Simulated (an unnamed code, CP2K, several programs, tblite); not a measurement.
Energy against volume for Al2Os (I4/mmm) from a database of computed structures, at fixed shape and fractional coordinates, computed by several methods (PBE and r2SCAN, where shown, with plane waves in the unnamed code); the cell shown is that of r2SCAN. With free coordinates or axes held, a curve is too stiff, and on another method's shape its minimum isn't the method's own volume. The symmetry is I4/mmm (No. 139, tetragonal); a = 3.157 Å, c = 8.308 Å in the conventional setting, 13.80 Å³ an atom. Al is surrounded by 5 Os at 2.60–2.81 Å and 5 Al at 2.68 Å; Os is surrounded by 10 Al at 2.60–2.81 Å. (Simulation; spin polarisation is off.) Energies count from each curve's lowest point; fits are third-order Birch-Murnaghan.

```cif
data_structure
_symmetry_space_group_name_H-M 'P 1'
_symmetry_Int_Tables_number 1
_cell_length_a 4.7159
_cell_length_b 4.7159
_cell_length_c 4.7159
_cell_angle_alpha 140.888
_cell_angle_beta 140.888
_cell_angle_gamma 56.507
_cell_volume 41.40
loop_
_atom_site_label
_atom_site_type_symbol
_atom_site_fract_x
_atom_site_fract_y
_atom_site_fract_z
_atom_site_occupancy
Al1 Al 0.33870 0.33870 0.00000 1
Al2 Al 0.66130 0.66130 0.00000 1
Os1 Os 0.00000 0.00000 0.00000 1
```

**Question.** PBE, on the shape of its own relaxed cell, gives

| V (Å³/atom) | E (meV/atom) |
| --- | --- |
| 13.240 | 34.13 |
| 13.663 | 8.08 |
| 14.085 | 0.00 |
| 14.508 | 7.22 |
| 14.930 | 27.46 |

What equilibrium volume and bulk modulus follow?

**Answer.** V₀ = 14.09 Å³ an atom and B₀ = 193 GPa.

r2SCAN, on the shape of its own relaxed cell:
```csv
V (Å³/atom),E (meV/atom)
12.973,36.32
13.387,8.60
13.801,0.00
14.215,7.72
14.629,29.36
```
V₀ = 13.80 Å³ an atom and B₀ = 210 GPa.

GFN1-xTB (tblite), on the shape of the cell shown, as a cluster of 54 atoms at the zone centre:
```tsv
V (Å³/atom)	E (meV/atom)
12.145	662.86
12.973	365.15
13.801	176.23
14.629	62.09
15.457	0.00
```
The lowest point is an end point, so the minimum isn't bracketed.

light PBE (260 eV, its own mesh), on the shape of the cell shown:
```csv
V (Å³/atom),E (meV/atom)
12.697,105.86
13.249,37.32
13.801,4.83
14.353,0.00
14.905,23.99
15.457,51.87
```
The points scatter about a smooth fit, as a low cutoff and a light mesh can make them, so no fit is quoted.

**Question.** PBE/DZVP (CP2K), on the shape of the cell shown, gives

| V (Å³/atom) | E (meV/atom) |
| --- | --- |
| 12.145 | 189.55 |
| 12.973 | 50.75 |
| 13.801 | 0.00 |
| 14.629 | 13.45 |
| 15.457 | 73.74 |

What equilibrium volume and bulk modulus follow?

**Answer.** V₀ = 14.01 Å³ an atom and B₀ = 192 GPa.

Wall times, where recorded: PBE single point in the unnamed code (11 runs, 3 atoms), 0.4 to 2 s each on 2 threads; r2SCAN single point in the unnamed code (5 runs, 3 atoms), 4.9 to 5 s each on 2 threads. They ran on Arm Neoverse V1. Each time covers all that its run computed. The hosts were shared, and the unnamed code was a development build.
